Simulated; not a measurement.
# InSb: the cost of one run

Method: DFT PBE, scalar-relativistic, plane waves, PAW.

1 further run of the same task is left out (it didn't finish).

## (1) The structure to begin with

It takes space group P4/mmm (No. 123, tetragonal). Conventional cell: a = 3.091 Å, b = 3.091 Å, c = 6.234 Å, α = 90.00°, β = 90.00°, γ = 90.00°. In (site symmetry 4/mmm) is surrounded by 4 In at 3.09 Å and 2 Sb at 3.12 Å. Around Sb (site symmetry 4/mmm) lie 4 Sb at 3.09 Å and 2 In at 3.12 Å.

As a file:

```
In Sb
1.0
     3.09095    0.00000    0.00000
     0.00000    3.09095    0.00000
     0.00000    0.00000    6.23394
In Sb
1 1
Direct
  0.00000 0.00000 0.00000
  0.00000 0.00000 0.50000
```

It goes back to an entry of the Materials Project, which need not be the stable form.

This cell was relaxed beforehand with the same method: volume 29.78 Å³/atom, gap on the mesh none (metal).

## (2) The scan

The energy is mapped over a normal mode and a strain (zone-centre modes of the cell shown) (x along [1 0 0], y along [0 1 0], z along [0 0 1] of the conventional cell).

First coordinate, amplitude of mode 4 (14 cm⁻¹), largest displacement in the unstrained cell: 7 values from −0.700 Å. Second coordinate, strain +e along z and -e/2 along x and y: 7 values from −7.00 %.

Nothing else is relaxed (the pattern is fixed in fractional coordinates). Energies count from the relaxed high-symmetry cell. Points are written as (first, second).

The modes come from a phonon run on the reference cell, made beforehand.

Displacement patterns for an amplitude of 1 (Å):

| atom | x1 | y1 | z1 |
| --- | --- | --- | --- |
| In1 | 1.000 | 0.000 | 0.000 |
| Sb2 | -0.943 | 0.000 | 0.000 |

## (3) The run at (−0.700 Å, −7.00 %)

input.yaml

```yaml
crystal:
  lattice:
    - [3.1991335599, 0.0, 0.0]
    - [0.0, 3.1991335599, 0.0]
    - [0.0, 0.0, 5.797565634]
  atoms:
    - { symbol: In, position: [-0.2264675689, 0.0, 0.0] }
    - { symbol: Sb, position: [0.2135557928, 0.0, 0.5] }
basis:
  ecutwfc: 420
kpoints:
  mp_grid: { grid: [14, 14, 8] }
hamiltonian:
  xc: pbe
  pseudopotentials: { kind: paw, paw: { folder: soft_1 } }
scf:
  occupations: { method: gaussian, width: 0.15 }
output:
  forces: true
  stress: true
  eigenvalues: true
```

Started as:

```
$ dft run input.yaml --threads 1 --pin off --max-ram 2048MiB --backend cpu --events-out ev --progress --plain --runs-dir out
```

What time and memory should one allow on 1 thread of Intel Xeon Platinum 8259CL at 2.50GHz (Skylake/Cascade Lake), shared host?

About 35 s, with a peak of 0.66 GiB.
